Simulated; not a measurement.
## ScPt: strain and displacement

```
Sc Pt
1.0
     3.27000    0.00000    0.00000
     0.00000    3.27000    0.00000
     0.00000    0.00000    3.27000
Sc Pt
1 1
Direct
  0.50000 0.50000 0.50000
  0.00000 0.00000 0.00000
```

Atom numbers follow the list: Sc1, Pt2.

Conventional cell: a = 3.270 Å, b = 3.270 Å, c = 3.270 Å, α = 90.00°, β = 90.00°, γ = 90.00°. Sc (atom 1) has 8 Pt at 2.83 Å as nearest neighbours. Pt (atom 2) has 8 Sc at 2.83 Å as nearest neighbours.

The cell is COD entry 1537628, as deposited and not checked against the literature; nothing was relaxed.

Spin polarisation is left out, and whether a magnetic state lies lower isn't shown here.

No spin–orbit coupling, which matters for the heavy atoms here.

Theory: DFT, PBE, all-electron PAW with datasets made for the crystal, scalar-relativistic.

Settings: a Γ-centred 11×11×11 k mesh, Fermi–Dirac smearing of 0.08 eV, cutoff 260 eV (chosen by the program for this cell), no spin polarisation.

The unchanged cell is at 4.32 GPa.

In a metal, stresses and small energies carry noise from the k mesh.

x, y and z are the Cartesian axes of the cell as listed; fractional coordinates follow a strain, and an engineering shear is twice the off-diagonal strain component.

(1) With this change (z strained by -1.5 % at fixed volume), what becomes of the energy and stress?

(2) With this change (z strained by -4 % at fixed volume), what becomes of the energy and stress?

(3) With this change (atom 1 (Sc) moved by (0.0000, 0.0000, 0.2000) Å), what becomes of the energy and stress and forces?

(4) What force constant does this one finite step give for Sc1 along its displacement (all its periodic images move with it)?

Answers

(1) Energy change +2 meV/atom; stress change (xx, yy, zz, yz, xz, xy) -0.87, -0.87, 1.85, 0.00, 0.00, 0.00 GPa, compression positive.

(2) Energy change +14 meV/atom; stress change (xx, yy, zz, yz, xz, xy) -1.57, -1.57, 3.45, 0.00, 0.00, 0.00 GPa, compression positive.

(3) Energy change +40 meV/atom; stress change (xx, yy, zz, yz, xz, xy) 2.00, 2.00, 1.46, 0.00, 0.00, 0.00 GPa, compression positive; change of the force on Sc1 (0.000, 0.000, -0.813) eV/Å.

(4) k = −ΔF·u/|u|² = 4.06 eV/Å², so the force pulls the atom back.

Run times: 4 timed runs behind this (inputs of 2 atoms) took 11 to 23 s of wall time each, on one thread (processor not recorded). The program was a development build.
